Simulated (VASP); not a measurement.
Set up this calculation in VASP 6.6.1, as the native input.

- Task: single point
- Functional: r2SCAN
- Potentials or basis: VASP PAW PBE potentials, release 64 (Hg, Te)
- Cutoff: 520 eV
- k mesh: 4 × 4 × 2
- Occupations: gaussian, width 0.01 eV
- Spin: no spin polarisation
- Dipole correction: no
- Further INCAR settings: ALGO = Normal; EDIFF = 1e-06; NBANDS = 36

HgTe:

```
Hg Te
1.0
     4.65544    0.00000    0.00000
    -2.32772    4.03173    0.00000
     0.00000    0.00000   10.42319
Hg Te
3 3
Direct
  0.31614 0.31614 0.00000
  0.00000 0.68386 0.66667
  0.68386 0.00000 0.33333
  0.48557 0.48557 0.50000
  0.00000 0.51443 0.16667
  0.51443 0.00000 0.83333
```

Measurements of this composition are mostly on another form, of space group No. 216.

These files were run (other wordings do the same):

POSCAR

```
HgTe
1.0
    4.6554380000      0.0000000000      0.0000000000
   -2.3277190000      4.0317270000      0.0000000000
    0.0000000000      0.0000000000     10.4231890000
Hg Te
3 3
Direct
    0.3161420000      0.3161420000      0.0000000000
    0.0000000000      0.6838580000      0.6666670000
    0.6838580000      0.0000000000      0.3333330000
    0.4855710000      0.4855710000      0.5000000000
    0.0000000000      0.5144290000      0.1666670000
    0.5144290000      0.0000000000      0.8333330000
```

INCAR.step1

```
PREC = Accurate
ENCUT = 520
ISMEAR = 0
SIGMA = 0.01
LREAL = False
LASPH = True
NELM = 100
NBANDS = 36
GGA = PE
ALGO = Normal
EDIFF = 1E-4
LWAVE = True
LCHARG = False
```

INCAR.step2

```
PREC = Accurate
ENCUT = 520
EDIFF = 1E-6
ISMEAR = 0
SIGMA = 0.01
LREAL = False
LASPH = True
NELM = 100
ALGO = Normal
ISIF = 2
LWAVE = False
LCHARG = False
METAGGA = R2SCAN
LMIXTAU = True
NBANDS = 36
ISTART = 1
```

KPOINTS

```
Automatic mesh
0
Gamma
  4 4 2
```

Potentials or basis: VASP PAW PBE potentials, release 64 (Hg, Te).

The run is started by

```console
$ cat potpaw_PBE.64/Hg/POTCAR potpaw_PBE.64/Te/POTCAR > POTCAR
$ cp INCAR.step1 INCAR
$ mpirun -np 1 vasp_std > vasp.out
$ cp INCAR.step2 INCAR
$ mpirun -np 1 vasp_std > vasp.out
```

Results of the run:

The pressure is 0.1 GPa and the largest force is 0.024 eV/Å. The band gap on the k mesh is 0.84 eV, indirect (least direct gap 1.03 eV).

Caveat: the PAW data sets were made with another functional, which shifts forces and pressure a little; spin-orbit coupling is left out, which moves the levels of the heavy elements.

Run time: 4.1 min on 1 thread of Intel(R) Xeon(R) Platinum 8488C (Sapphire Rapids), with other jobs on the host, peak memory 0.35 GiB.
